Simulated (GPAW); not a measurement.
Ru:

```
CELL_PARAMETERS angstrom
2.70580 0.00000 0.00000
-1.35290 2.34329 0.00000
0.00000 0.00000 4.28190
ATOMIC_POSITIONS crystal
Ru 0.66667 0.33333 0.75000
Ru 0.33333 0.66667 0.25000
```

```yaml
Program: GPAW 26.7.0
Task: relaxation of cell and atoms
Functional: BP86
Dispersion: D3(BJ)
Potentials_or_basis: PAW data sets generated in the run's folder for this functional
Cutoff: 600 eV
Basis: pw
k_mesh: 8 × 8 × 5
Occupations: fermi-dirac, width 0.05 eV
Spin: no spin polarisation
```

At the start: pressure -14.0 GPa; volume 13.57 Å³/atom.

Question: How do energy, volume and symmetry change on relaxing?

Answer: Over 4 steps the energy falls by 24.9 meV/atom and the volume is 13.00 Å³/atom (-4.2 %); space group P6_3/mmc (No. 194, to 0.05 Å).

The path:
| step | energy change (eV) | largest force (eV/Å) | pressure (GPa) | volume (Å³) |
| --- | --- | --- | --- | --- |
| 1 | 0.0000 | 0.0001 | -13.96 | 27.15 |
| 2 | -0.0417 | 0.0002 | -6.12 | 26.47 |
| 3 | -0.0497 | 0.0004 | 0.40 | 25.97 |
| 4 | -0.0498 | 0.0002 | -0.01 | 26.00 |

Final structure:
```
Ru
1.0
     2.66803    0.00000    0.00000
    -1.33402    2.31058    0.00000
     0.00000    0.00000    4.21817
Ru
2
Cartesian
  1.3340 0.7702 3.1636
  0.0000 1.5404 1.0545
```

Caveat: the real-space grid changes only in steps as the cell moves; pairwise dispersion overbinds metals, which lowers pressure and volume.

Time and hardware: the BP86+D3(BJ) cell relaxation behind this (2 atoms in its input) needed 58 s of wall time on one thread of Intel Xeon Platinum 8488C (Sapphire Rapids). The host was shared, so the time is rough.
